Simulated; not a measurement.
Crystal: CO2.

```xyz
6
Lattice="2.6359 -2.3874 0.0000 2.6359 2.3874 0.0000 0.0000 0.0000 6.5872" Properties=species:S:1:pos:R:3 pbc="T T T"
O     2.6359    0.9239    4.0060
O     2.6359   -0.9239    2.5811
O     2.6359    1.4635    0.7124
O     2.6359   -1.4635    5.8747
C     2.6359    0.0000    3.2936
C     0.0000    0.0000    0.0000
```

The cell comes from a database or a generator and needn't be the stable form of this composition.

Base run:

```yaml
Program: an electronic-structure code
Functional: r2SCAN
Potentials_or_basis: all-electron LAPW, scalar-relativistic
Cutoff: 800 eV (chosen from the basis error)
Basis_error_allowed: 0.002 eV/atom
k_mesh: 8 × 8 × 4
Occupations: fermi-dirac, width 0.05 eV
Spin: no spin polarisation
```

Its results: band gap on the k mesh 7.25 eV, indirect (least direct gap 7.82 eV); pressure -1.8 GPa; largest force 0.768 eV/Å.

Question: The run is repeated on the same cell with these changes: functional from r2SCAN to LDA. What comes out?

Answer: Band gap on the k mesh 6.33 eV, indirect (least direct gap 6.91 eV); pressure -2.6 GPa; largest force 0.507 eV/Å.

r2SCAN gives the wider gap, since meta-GGAs in the generalised Kohn-Sham scheme recover part of the derivative discontinuity.

Wall-clock times with 6 atoms in the input: LDA band structure, 35 s; r2SCAN band structure, 37 s. They ran on 4 threads of Intel Xeon 6975P-C (Granite Rapids). Each time covers all that its run computed. The hosts were shared, and the program was a development build.
